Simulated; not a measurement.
# NiH (Fm-3m), clamped-ion strain scan

The calculation used an electronic-structure code, DFT PBEsol, scalar-relativistic, plane waves, PAW. Cutoff 420 eV, Γ-centred 22×22×22 k-points, Gaussian smearing of 0.15 eV. No spin polarisation. A magnetic state may lie lower. Energies are free energies at this smearing, counted from the undisturbed cell; pressure is positive in compression.

Reference structure (as given, not relaxed at this level; it stands at -1.3 GPa, and it needn't be the usual structure):

```
Ni H
1.0
     0.00000    1.83867    1.83867
     1.83867    0.00000    1.83867
     1.83867    1.83867    0.00000
Ni H
1 1
Direct
  0.00000 0.00000 0.00000
  0.50000 0.50000 0.50000
```

The cell is strained by ε times the Voigt pattern (1, -1, 0, 0, 0, 0) (xx, yy, zz, yz, xz, xy; engineering shear) with fractional coordinates fixed. The cell is metallic on the mesh throughout.

| ε | ΔE (meV/atom) | stress summed along the pattern (GPa, tension positive) | pressure (GPa) |
| --- | --- | --- | --- |
| -0.1000 | 57.3 | -31.25 | 6.9 |
| -0.0500 | ? | -13.91 | ? |
| 0.0000 | 0.0 | 0.00 | -1.3 |
| 0.0250 | 3.2 | 6.71 | -0.8 |
| 0.0750 | 30.7 | 21.96 | 3.3 |
| 0.0875 | 42.8 | 26.41 | 5.0 |

By symmetry 0.1000 repeats -0.1000, -0.0750 repeats 0.0750, 0.0500 repeats -0.0500, -0.0250 repeats 0.0250 in energy; the slope of the energy along the path changes sign there.

Task: Give the withheld values.

Result: ΔE (meV/atom) at ε = -0.0500: 13.2; pressure (GPa) at ε = -0.0500: 0.7.

Run times: 6 of the runs behind this (PBEsol single point; inputs of 2 atoms) took 1.4 to 6.6 s of wall time each (median 6.5 s), on one thread (processor not recorded). The program was a development build.
